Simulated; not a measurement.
# TiNi: the effect of functional

The system is TiNi.

```xyz
2
Lattice="3.0274 0.0000 0.0000 0.0000 3.0274 0.0000 0.0000 0.0000 3.0274" Properties=species:S:1:pos:R:3 pbc="T T T"
Ni    0.0000    0.0000    0.0000
Ti    1.5137    1.5137    1.5137
```

The cell comes from a database or a generator and needn't be the stable form of this composition.

The cell isn't the ideal one: volume scaled by 1.04.

Alike in all runs:

- Program: an electronic-structure code
- Task: single point
- Potentials or basis: built-in PAW
- k mesh: 9 × 9 × 9
- Occupations: fermi-dirac, width 0.05 eV
- Spin: collinear spin, ferromagnetic start
- Starting moments: [1.0, 1.0] μB

```csv
functional,cutoff,pressure (GPa),moment (μB)
LDA,420 eV (not typed: the program's choice for these potentials),-14.2,0.00
PBEsol,420 eV (not typed: the program's choice for these potentials),?,?
r2SCAN,500 eV (not typed: the program's choice for these potentials),-5.9,0.62
```

Problem. What does the run with functional PBEsol give?

Solution. Pressure -8.9 GPa; moment 0.00 μB.

Caveats: the PAW data sets come from PBE, with cores solved anew for the run's functional, which leaves a small shift of forces and pressure; the starting moments weren't kept (some runs); the magnetic or orbital state may not be the lowest (some runs).

Wall-clock times with 2 atoms in the input: LDA single point, 3 s; PBEsol single point, 3.1 s; r2SCAN single point, 10 s. They ran on 2 threads of Arm Neoverse V1. The times give a sense of scale, and aren't a controlled comparison. The hosts were shared, and the program was a development build.
